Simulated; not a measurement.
**ScF3: moving Sc off its site**

ScF3, R32, a = 5.667 Å, c = 7.018 Å (as given, not relaxed at this level: -22.0 GPa, forces to 3.95 eV/Å). The structure is a COD entry; whether it is the stable form wasn't checked. The program: LDA, PAW, 420 eV, Γ-centred 6×6×6 mesh on 4 atoms, Gaussian smearing 0.05 eV; no spin polarisation.

```
CELL_PARAMETERS angstrom
2.83342 1.63587 2.33926
-2.83342 1.63587 2.33926
0.00000 -3.27175 2.33926
ATOMIC_POSITIONS crystal
Sc 0.00000 0.00000 0.00000
F 0.50000 0.27500 0.72500
F 0.72500 0.50000 0.27500
F 0.27500 0.72500 0.50000
```

Atom 1 (Sc) moves by x along the unit vector (-0.863, 0.209, -0.460), with its periodic images; all else is held. y is the free energy of the cell over the start, F the force along the path summed over the moved atoms.

| x (Å) | y (meV) | F (eV/Å) |
| --- | --- | --- |
| -0.200 | ? | ? |
| -0.150 | -41.0 | -0.53 |
| -0.100 | -18.6 | -0.36 |
| -0.050 | -4.7 | -0.19 |
| 0.000 | 0.0 | 0.00 |
| 0.050 | -4.9 | 0.20 |
| 0.100 | -19.7 | 0.40 |
| 0.150 | -44.9 | 0.61 |
| 0.175 | -61.4 | 0.71 |
| 0.200 | -80.6 | 0.82 |

Task: Fit y = c2 x² + c3 x³ + c4 x⁴ to the energies of the other rows, give the force constant, and predict energy and force of the missing row.

Result: Least squares on the rows shown. y = −1920 x² − 574.8 x³ + 503.4 x⁴. The force constant is 2 c2 = -3.84 eV/Å², negative: the site is a maximum along this line, for the cell as given, at -22.0 GPa (for all images moving together, not for a lone atom). The force −dy/dx at the missing row is -0.68 eV/Å (computed -0.69). At x = -0.200 the fit asked for gives -71.4 meV. The run gave -71.5 meV, so the fit is 0.1 meV too high, a small miss on the scale of the series.

Timing: 9 of the runs behind this (LDA single point; inputs of 4 atoms) took 4.6 to 27 s of wall time each (median 26 s), on one thread of Arm Neoverse N1 or Arm Neoverse V2. Launch command: `dft run input.yaml --threads 1 --pin off --max-ram 2560MiB --backend cpu --events-out ev --progress --plain --runs-dir out`. The hosts were shared, so the times are rough. The program was a development build.
